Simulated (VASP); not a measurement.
# NaHF2 (R-3m) in VASP: notebook

Runs on NaHF2. Level: PBE. Tasks: single point.

Everything below comes from runs of VASP 6.6.1. Logs are shortened: lines on timing, memory, paths and dates and some standing lists are left out, and cuts for length are marked.

**1. The crystal as given**

It takes space group R-3m (No. 166, trigonal). Conventional cell: a = 3.474 Å, b = 3.474 Å, c = 13.750 Å, α = 90.00°, β = 90.00°, γ = 120.00°. Na (site symmetry -3m) has 6 F at 2.32 Å as nearest neighbours. Around F (site symmetry 3m) lie 1 H at 1.13 Å. Around H (site symmetry -3m) lie 2 F at 1.13 Å.

**2. Single point, PBE**

Contents of INCAR:

```
ADDGRID = F
ALGO = Normal
EDIFF = 1E-6
ENCUT = 550
GGA = PE
ISIF = 2
ISMEAR = 0
LASPH = T
LCHARG = F
LREAL = Auto
LWAVE = F
NELM = 100
PREC = Accurate
SIGMA = 0.05
```

Contents of KPOINTS:

```
k-points
0
Gamma
  8 8 8
```

Contents of POSCAR:

```
NaHF2
1.0
    1.7370000000      1.0028574176      4.5833333333
   -1.7370000000      1.0028574176      4.5833333333
    0.0000000000     -2.0057148352      4.5833333333
Na F H
1 2 1
Direct
    0.0000000000      0.0000000000      0.0000000000
    0.5824000000      0.5824000000      0.5824000000
    0.4176000000      0.4176000000      0.4176000000
    0.5000000000      0.5000000000      0.5000000000
```

Potentials or basis: VASP PAW PBE potentials, release 64 (Na_pv, F, H).

Command:

```
> cat potpaw_PBE.64/Na_pv/POTCAR potpaw_PBE.64/F/POTCAR potpaw_PBE.64/H/POTCAR > POTCAR
> mpirun -np 1 vasp_std > vasp.out
```

OUTCAR:

```text
EDIFF = 1E-6
   ENCUT = 550
   GGA = PE
   ISIF = 2
   ISMEAR = 0
   LASPH = T
   LREAL = Auto
   NELM = 100
   PREC = Accurate

 Found     65 irreducible k-points:

 Following reciprocal coordinates:
            Coordinates               Weight
  0.000000  0.000000  0.000000      1.000000
  0.125000 -0.000000  0.000000      6.000000
  0.250000 -0.000000  0.000000      6.000000
  0.375000  0.000000  0.000000      6.000000
  0.500000 -0.000000  0.000000      3.000000
  0.125000  0.125000  0.000000      6.000000
   k-points           NKPTS =     65   k-points in BZ     NKDIM =     65   number of bands    NBANDS=     15
   number of dos      NEDOS =    301   number of ions     NIONS =      4
   total plane-waves  NPLWV =  64000
   dimension x,y,z NGX =    40 NGY =   40 NGZ =   40
   dimension x,y,z NGXF=    80 NGYF=   80 NGZF=   80
   ions per type =               1   2   1
   NGX,Y,Z   is equivalent  to a cutoff of  13.29, 13.29, 13.29 a.u.
   NGXF,Y,Z  is equivalent  to a cutoff of  26.58, 26.58, 26.58 a.u.
 SYSTEM =  unknown system
   PREC   = accura    normal or accurate (medium, high low for compatibility)
   ISTART =      0    job   : 0-new  1-cont  2-samecut
   ICHARG =      2    charge: 1-file 2-atom 10-const
   ISPIN  =      1    spin polarized calculation?
   LNONCOLLINEAR =      F non collinear calculations
   LSORBIT =      F    spin-orbit coupling
   LASPH  =      T    aspherical Exc in radial PAW
   ENCUT  =  550.0 eV  40.42 Ry    6.36 a.u.   9.57  9.57  9.57*2*pi/ulx,y,z
   NELM   =    100;   NELMIN=  2; NELMDL= -5     # of ELM steps
   EDIFF  = 0.1E-05   stopping-criterion for ELM
   LREAL  =      T    real-space projection
   EDIFFG = 0.1E-04   stopping-criterion for IOM
   NSW    =      0    number of steps for IOM
   IBRION =     -1    ionic relax: 0-MD 1-quasi-New 2-CG
   NFREE  =      0    steps in history (QN), initial steepest desc. (CG)
   ISIF   =      2    stress and relaxation
   ISYM   =      2    0-nonsym 1-usesym 2-fastsym
   POTIM  = 0.5000    time-step for ionic-motion
   TEBEG  =    0.0;   TEEND  =   0.0 temperature during run
   PSTRESS=    0.0 pullay stress
   NELECT =      22.0000    total number of electrons
   NUPDOWN=      -1.0000    fix difference up-down
   EMIN   =  10.00;   EMAX   =-10.00  energy-range for DOS
   EFERMI =   0.00;   METHOD = LEGACY
   ISMEAR =     0;   SIGMA  =   0.05  broadening in eV -4-tet -1-fermi 0-gaus
   EFERMI_NEDOS =   21; number of points for ismear=-14 and -15
   IALGO  =     38    algorithm
   IMIX   =      4    mixing-type and parameters
     AMIX     =   0.40;   BMIX     =  1.00
     AMIX_MAG =   1.60;   BMIX_MAG =  1.00
  volume/ion in A,a.u.               =      11.98        80.82
  Fermi-wavevector in a.u.,A,eV,Ry     =   1.263063  2.386844 21.705771  1.595329
  Thomas-Fermi vector in A             =   2.396440
   LORBIT       =      0    0 simple, 1 ext, 2 COOP (PROOUT), +10 PAW based schemes
   GGA     = PE    functional components
   LHFCALC =     F    Hartree Fock is set to
   AEXX    =    0.0000 exact exchange contribution
   IVDW    =     0    specifies the selected vdW correction
   LEPSILON=     F    determine dielectric tensor
   LRPA    =     F    only Hartree local field effects (RPA)
 non-spin polarized calculation
 Gauss-broadening in eV      SIGMA  =   0.05
  energy-cutoff  :      550.00
  volume of cell :       47.90
 maximum number of plane-waves:      1429
 NGX is ok and might be reduce to    40
   NGX = 19   NGY = 19   NGZ = 19

 number of electron      22.0000003 magnetization

 Free energy of the ion-electron system (eV)
  ---------------------------------------------------
  ext. energy  EPLUGINS =         0.00000000
  ---------------------------------------------------
  free energy    TOTEN  =       -17.33741380 eV

  energy without entropy =      -17.33741380  energy(sigma->0) =      -17.33741380

 E-fermi :  -3.6600     XC(G=0):  -8.0684

 val. band max:       -3.8989631291   @ k =   0.5000   0.5000   0.5000
 cond. band min:       3.0461649198   @ k =   0.0000   0.0000   0.0000
 fundamental gap:      6.9451280490
 Fermi energy:        -3.6600462075

 k-point     1 :       0.0000    0.0000    0.0000
  band No.  band energies     occupation
      1     -24.4431      2.00000
      2     -23.3293      2.00000
      3     -22.3434      2.00000
      4     -22.3434      2.00000
      5     -22.1373      2.00000
      6      -8.8714      2.00000
      7      -4.4139      2.00000
      8      -4.4139      2.00000
      9      -4.1239      2.00000
     10      -4.1239      2.00000
     11      -4.0537      2.00000
     12       3.0462      0.00000
     13       9.3628      0.00000
     14      10.5593      0.00000
     15      13.7418      0.00000

 k-point     2 :       0.1250   -0.0000    0.0000
  band No.  band energies     occupation
      1     -24.4448      2.00000
      2     -23.3022      2.00000
      3     -22.3459      2.00000
      4     -22.3339      2.00000
      5     -22.1656      2.00000
      6      -8.8226      2.00000
      7      -4.6018      2.00000
      8      -4.4380      2.00000
      9      -4.2210      2.00000
     10      -4.1374      2.00000
     11      -4.0270      2.00000
     12       3.4635      0.00000
     13       9.4705      0.00000
     14      10.7497      0.00000
     15      13.3865      0.00000

 k-point     3 :       0.2500   -0.0000    0.0000
  band No.  band energies     occupation
      1     -24.4486      2.00000
      2     -23.2302      2.00000
      3     -22.3521      2.00000
      4     -22.3152      2.00000
      5     -22.2359      2.00000
      6      -8.7012      2.00000
      7      -5.0120      2.00000
      8      -4.4955      2.00000
      9      -4.3386      2.00000
     10      -4.1697      2.00000
     11      -4.0761      2.00000
     12       4.5453      0.00000
     13       9.6680      0.00000
     14      11.2460      0.00000
     15      11.6124      0.00000

 k-point     4 :       0.3750    0.0000    0.0000
  band No.  band energies     occupation
      1     -24.4523      2.00000
      2     -23.1449      2.00000
      3     -22.3582      2.00000
      4     -22.3489      2.00000
      5     -22.2673      2.00000
      6      -8.5746      2.00000
      7      -5.3759      2.00000
      8      -4.5523      2.00000
      9      -4.4018      2.00000
     10      -4.2015      2.00000
     11      -4.1783      2.00000
     12       5.9738      0.00000
     13       9.1280      0.00000
     14      10.8543      0.00000
     15      11.7668      0.00000

 k-point     5 :       0.5000   -0.0000    0.0000
  band No.  band energies     occupation
      1     -24.4537      2.00000
      2     -23.1035      2.00000
      3     -22.3881      2.00000
      4     -22.3607      2.00000
      5     -22.2612      2.00000
      6      -8.5203      2.00000
      7      -5.5170      2.00000
      8      -4.5756      2.00000
      9      -4.4072      2.00000
     10      -4.2406      2.00000
     11      -4.2146      2.00000
     12       7.2314      0.00000
     13       7.9360      0.00000
     14      11.3378      0.00000
     15      11.6484      0.00000

 k-point     6 :       0.1250    0.1250    0.0000
  band No.  band energies     occupation
      1     -24.4410      2.00000
      2     -23.3059      2.00000
      3     -22.3460      2.00000
      4     -22.3344      2.00000
      5     -22.1671      2.00000
      6      -8.7993      2.00000
      7      -4.5873      2.00000
      8      -4.4801      2.00000
      9      -4.2422      2.00000
     10      -4.0921      2.00000
     11      -4.0623      2.00000
     12       3.5204      0.00000
     13       9.1231      0.00000
     14      11.1357      0.00000
     15      13.5424      0.00000

 [... further k-points ...]

------------------------ aborting loop because EDIFF is reached ----------------------------------------

  FORCE on cell =-STRESS in cart. coord.  units (eV):
  Direction    XX          YY          ZZ          XY          YZ          ZX
  --------------------------------------------------------------------------------------
  -------------------------------------------------------------------------------------
  Total        0.2857806      0.2857806      1.1782108      0.0000000      0.0000000     -0.0000000
  in kB        9.5581018      9.5581018     39.4059582      0.0000000      0.0000000     -0.0000000
  external PRESSURE =      19.5073873 kB  Pullay stress =       0.0000000 kB

 VOLUME and BASIS-vectors are now :
 -----------------------------------------------------------------------------
  energy-cutoff  :      550.00
  volume of cell :       47.90
      direct lattice vectors                 reciprocal lattice vectors
     1.737000000  1.002857418  4.583333333     0.287852619  0.166191787  0.072727273
    -1.737000000  1.002857418  4.583333333    -0.287852619  0.166191787  0.072727273
     0.000000000 -2.005714835  4.583333333     0.000000000 -0.332383575  0.072727273

 POSITION                                       TOTAL-FORCE (eV/Angst)
 -----------------------------------------------------------------------------------
      0.00000      0.00000      0.00000         0.000000      0.000000     -0.000000
      0.00000      0.00000      8.00800         0.000000     -0.000000      0.358761
      0.00000      0.00000      5.74200         0.000000     -0.000000     -0.358761
      0.00000      0.00000      6.87500         0.000000      0.000000     -0.000000
 -----------------------------------------------------------------------------------
    total drift:                               -0.000000      0.000000     -0.000000

  FREE ENERGIE OF THE ION-ELECTRON SYSTEM (eV)
  ---------------------------------------------------
  free  energy   TOTEN  =       -17.3374137978 eV

  energy  without entropy=      -17.3374137978  energy(sigma->0) =      -17.33741380
```

It took 3.9 min on 1 thread of AMD EPYC, shared host; peak memory 0.21 GiB.

The run converged, but some of its settings lie outside the range that counts as converged, so its numbers aren't taken as properties of the crystal.

What came out:

| Property | Result |
| --- | --- |
| Free energy | -17.3374 eV |
| Pressure | 2.0 GPa |
| Largest force | 0.359 eV/Å |
| Band gap on the k mesh | 6.95 eV, indirect (least direct gap 7.10 eV) |

**3. Single point, PBE**

Contents of INCAR:

```
ADDGRID = F
ALGO = Normal
EDIFF = 1E-4
ENCUT = 550
GGA = PE
ISIF = 2
ISMEAR = 0
LASPH = T
LCHARG = F
LREAL = F
LWAVE = F
NELM = 100
PREC = Accurate
SIGMA = 0.05
```

KPOINTS is that of step 2.

POSCAR is that of step 2.

Potentials or basis: VASP PAW PBE potentials, release 64 (Na_pv, F, H).

Command:

```
> cat potpaw_PBE.64/Na_pv/POTCAR potpaw_PBE.64/F/POTCAR potpaw_PBE.64/H/POTCAR > POTCAR
> mpirun -np 1 vasp_std > vasp.out
```

Run time: 1.9 min. Hardware: 1 thread of AMD EPYC, shared host; peak memory 0.21 GiB.

The run converged, but some of its settings lie outside the range that counts as converged, so its numbers aren't taken as properties of the crystal.

What came out:

* Free energy: -17.3370 eV
* Pressure: 2.0 GPa
* Largest force: 0.363 eV/Å
* Band gap on the k mesh: 6.94 eV, indirect (least direct gap 7.10 eV)

**4. Single point, PBE**

INCAR: that of step 3 with these lines changed.

```diff
@@ -2,4 +2,4 @@
 ALGO = Normal
-EDIFF = 1E-4
-ENCUT = 550
+EDIFF = 1E-6
+ENCUT = 450
 GGA = PE
```

Contents of KPOINTS:

```
k-points
0
Gamma
  9 9 9
```

POSCAR is that of step 3.

Command:

```
> cat potpaw_PBE.64/Na_pv/POTCAR potpaw_PBE.64/F/POTCAR potpaw_PBE.64/H/POTCAR > POTCAR
> mpirun -np 1 vasp_std > vasp.out
```

It took 2.6 min on 1 thread of AMD EPYC, shared host; peak memory 0.18 GiB.

These settings aren't checked as converged: the numbers below hold their error.

What came out:

| Item | Value |
| --- | --- |
| Free energy | -17.3437 eV |
| Largest force | 0.365 eV/Å |
| Band gap on the k mesh | 6.96 eV, indirect (least direct gap 7.11 eV) |

Caveat: the cutoff is under 1.25 times the usual one of these potentials, so pressure, stress and relaxed cells hold a basis-set (Pulay) error; an odd mesh through Γ misses points on the zone boundary, where band edges often lie.

**5. Single point, PBE**

INCAR: that of step 4 with these lines changed.

```diff
@@ -3,3 +3,3 @@
 EDIFF = 1E-6
-ENCUT = 450
+ENCUT = 550
 GGA = PE
```

KPOINTS is that of step 4.

POSCAR is that of step 4.

Command:

```
> cat potpaw_PBE.64/Na_pv/POTCAR potpaw_PBE.64/F/POTCAR potpaw_PBE.64/H/POTCAR > POTCAR
> mpirun -np 1 vasp_std > vasp.out
```

Run time: 3.1 min. Hardware: 1 thread of AMD EPYC, shared host; peak memory 0.22 GiB.

These settings aren't checked as converged: the numbers below hold their error.

Results:

```yaml
Free_energy: -17.3370 eV
Pressure: 2.0 GPa
Largest_force: 0.359 eV/Å
Band_gap_on_the_k_mesh: 6.95 eV, indirect (least direct gap 7.10 eV)
```

Caveat: an odd mesh through Γ misses points on the zone boundary, where band edges often lie.

**6. For comparison**

An earlier run on the cell as given: functional PBE; potentials or basis VASP PAW PBE potentials, release 64 (Na_pv, F, H); cutoff 520 eV; k mesh 9 × 9 × 9; occupations fermi-dirac, width 0.05 eV; no spin polarisation.

- Pressure: 1.9 GPa
- Largest force: 0.361 eV/Å
- Band gap on the k mesh: 6.95 eV, indirect (least direct gap 7.10 eV)
